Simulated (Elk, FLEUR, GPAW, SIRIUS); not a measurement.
**Ir: energy against volume and a worked fit**

Symmetry: Fm-3m, No. 225, cubic system. Conventional cell: a = 3.831 Å, b = 3.831 Å, c = 3.831 Å, α = 90.00°, β = 90.00°, γ = 90.00°. Ir (site symmetry m-3m) has 12 Ir at 2.71 Å as nearest neighbours.

The cell was scaled at fixed shape and fractions and run with SIRIUS, all-electron FP-LAPW, apw+lo standard; LDA, k mesh 12 × 12 × 12 on the cell of 1 atom, fermi-dirac occupations of 0.05 eV, no spin polarisation, no spin-orbit coupling. Energies are those that the program minimises, any entropy of the smearing included. For a metal such a mesh isn't converged to the digits shown.

```tsv
V (Å³/atom)	energy over the lowest row (meV/atom)
13.2152	36.74
13.4963	10.14
13.7775	0.00
14.0587	4.78
14.3399	22.58
14.6210	?
14.9022	91.54
```

Q: Fit the third-order Birch-Murnaghan form, give V0, B0 and B′, and predict the energy left open.

A: With y = (V0/V)^(2/3), E = E0 + (9 V0 B0/16) [(y - 1)³ B′ + (y - 1)² (6 - 4y)]. Least squares through the rows shown give V0 = 13.8230 Å³/atom, E0 = -0.13 meV, B0 = 404.6 GPa (1 eV/Å³ = 160.218 GPa) and B′ = 4.95, with a largest miss of 0.06 meV, so B0 and B′ are loose. At V = 14.6210 the form with these constants gives 51.91 meV; the run gave 52.16 meV an atom. Other set-ups at this level, from all their volumes (Å³/atom, GPa): Elk, all-electron APW+lo, large basis: V0 13.829, B0 405.6; FLEUR, all-electron, FLAPW: V0 13.821, B0 406.9; GPAW, the program's PAW data sets (release 1.2.1) made for this functional, other valence: V0 14.057, B0 408.1; GPAW, PAW data sets generated for this functional: V0 13.745, B0 405.7. Measured modulus: 339 GPa (pmc:6586894, doi:10.1038/s41598-019-45401-x), so the fit lies +19.4 % from it. The runs are for a static lattice.

The fitted minimum lies between the third and fourth volumes, and the left-out energy is recovered to well under 1 meV, so the fit interpolates soundly over this range. Iridium's stiffness comes from its 5d band: the bonding states are largely filled and the antibonding ones only partly, so the extended 5d orbitals bind strongly and resist compression.

The modulus exceeds the measured 339 GPa in every set-up, which points away from the individual codes and towards the shared functional. LDA typically overbinds 5d metals, giving short bonds and a stiff lattice. Thermal softening in the measured value probably accounts for a smaller part of the gap.

The three all-electron volumes nearly coincide, while the two GPAW volumes fall on either side of them, which suggests an effect of the PAW data sets. The larger of these, 14.057 Å³/atom, comes with the highest modulus, against the usual softening on expansion, so its closeness to the volume of the listed cell is no sign of a better description of the bonding.

Wall time of the runs, where recorded: LDA equation of state in GPAW (2 runs), 57 to 66 s each on one thread of Arm Neoverse V1. Each time covers all that its run computed. The hosts were shared with other jobs.
